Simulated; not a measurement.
# Pressure against volume: LuN

```
CELL_PARAMETERS angstrom
0.00000 2.36198 2.36198
2.36198 0.00000 2.36198
2.36198 2.36198 0.00000
ATOMIC_POSITIONS crystal
Lu 0.00000 0.00000 0.00000
N 0.50000 0.50000 0.50000
```

The cell is the one relaxed in the Materials Project (mp-1102), not relaxed further here; entries there can be hypothetical.

Spin–orbit coupling is left out, though it moves levels of the heavy atoms by tenths of an eV or more.

Methods: DFT, PBEsol, all-electron LAPW, scalar-relativistic; DFT, PBEsol, PAW with the program's default frozen-core files, scalar-relativistic.

For LAPW: a Γ-centred 12×12×12 k mesh, Fermi–Dirac smearing of 0.05 eV, basis error target 0.5 meV/atom, no spin polarisation. PAW takes a cutoff of 420 eV at this cell (files made with PBE, cores remade for this functional). The runs share mesh, smearing and spin set-up. Plane-wave (PAW) pressures include the program's estimate of the Pulay term.

The cell above is scaled evenly, with fractional coordinates and shape held.

Task: Estimate the equilibrium volume and bulk modulus that all-electron LAPW gives for this fixed shape.

Result: V0 = 12.99 Å³/atom, B0 = 183 GPa, B0′ = 4.1, from a third-order Birch–Murnaghan fit to these pressures:
```tsv
V/V(cell)	V (Å³/atom)	P, LAPW (GPa)	P, PAW (GPa)
0.9405	12.393	9.48	9.52
0.9700	12.782	3.05	3.07
1.0000	13.177	-2.54	-2.54
1.0300	13.573	-7.35	-7.37
1.0600	13.968	-11.47	-11.51
```

PAW's V0 lies 0.00 % from the all-electron value and its B0 0.3 %. Symmetry fixes shape and coordinates here, so this is the relaxed modulus.

Cost: 10 timed runs behind this (inputs of 2 atoms) took 4.3 to 29 s of wall time each (median 17 s), on one thread of Arm Neoverse V1. Launch command: `dft run input.yaml --threads 1 --pin off --max-ram 2048MiB --backend cpu --events-out ev --progress --plain --runs-dir out`. The hosts were shared, and the program was a development build.
